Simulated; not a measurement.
## Sr on a Cd site in CdTe, calculated

Level of theory: PBE, no spin polarisation, scalar-relativistic; plane waves to 420 eV (PAW set soft_2), k-mesh 2×2×2 shifted by half a step.

The relaxed host crystal (Kohn–Sham gap 0.58 eV):

```
Cd Te
1.0
     0.00000    3.31002    3.31002
     3.31002    0.00000    3.31002
     3.31002    3.31002    0.00000
Cd Te
1 1
Direct
  0.00000 0.00000 0.00000
  0.25000 0.25000 0.25000
```

Supercell of 32 atoms, rows of the matrix [[-1,-1,3],[-1,-1,-1],[3,-1,-1]] times the cell vectors; Sr on a Cd site at (0.000, 0.000, 0.000) in fractions of the cell above. Atoms are relaxed at the host's cell.

How does the lattice relax around the defect, and where do the electrons go?

Distances from the Sr atom (Å), by shell of the perfect crystal:

```
shell  perfect crystal  relaxed, charge 0
 4 Te             2.87               3.15
```

| charge | gap of the cell on the mesh (eV) | carriers |
| --- | --- | --- |
| 0 | 2.18 | none in the bands |

On this mesh the host's own supercell has a gap of 2.17 eV.

Formation energy of the neutral defect: -1.61 eV, taking atoms from and to the elements' standard states (no corrections for gases), so it belongs to those chemical potentials alone.

A negative value doesn't mean that the atoms enter by themselves: with the elements as reservoirs, compounds of them would form first.

Relaxed cell at charge 0:

```
CdTe Sr_Cd charge 0
1.0
     6.6200    6.6200   -6.6200
    -6.6200   -6.6200   -6.6200
    -6.6200    6.6200    6.6200
Sr Cd Te
1 15 16
Direct
  0.2500 0.7500 0.0000
  0.5039 0.4957 0.0000
  0.7500 0.2500 0.0000
  0.7500 0.7500 0.5000
  0.9957 0.7500 0.2539
  0.2500 0.4957 0.2539
  0.5043 0.2583 0.2543
  0.7583 0.0043 0.2543
  0.9957 0.0039 0.0000
  0.5039 0.7500 0.7457
  0.7417 0.4961 0.7461
  0.9961 0.4961 0.4917
  0.2500 0.2500 0.5000
  0.5043 0.0043 0.5083
  0.9961 0.2417 0.7461
  0.2500 0.0039 0.7457
  0.2500 0.4751 0.0000
  0.5009 0.2469 0.0000
  0.7469 0.0009 0.0000
  0.7531 0.5041 0.5031
  0.9991 0.4991 0.2459
  0.2500 0.2469 0.2509
  0.5249 0.0249 0.2749
  0.7469 0.7500 0.2509
  0.9751 0.7500 0.0000
  0.4959 0.4991 0.7491
  0.7531 0.2531 0.7541
  0.0041 0.2531 0.5031
  0.2500 0.0009 0.4969
  0.5009 0.7500 0.4969
  0.9991 0.9959 0.7491
  0.2500 0.7500 0.7251
```

Caveats: semilocal functionals make gaps too small, which shifts levels too; small supercell, so energies and levels can be off by tenths of an eV; the atoms kept the symmetry of the start, so a distorted state could lie lower.

Run times: 4 of the runs behind this (inputs of 2 to 32 atoms) took 1.4 to 81 s of wall time each, on 8 threads of Arm Neoverse V2. Of these: PBE cell relaxation (2 atoms), 1.7 s; PBE single point (32 atoms), 14 s; PBE relaxation (32 atoms), 81 s. Launch command: `dft run input.yaml --threads 8 --pin off --max-ram 16384MiB --backend cpu --events-out ev --progress --plain --runs-dir out`. Each time covers all that its run computed. The machines were shared, and the program was a development build.
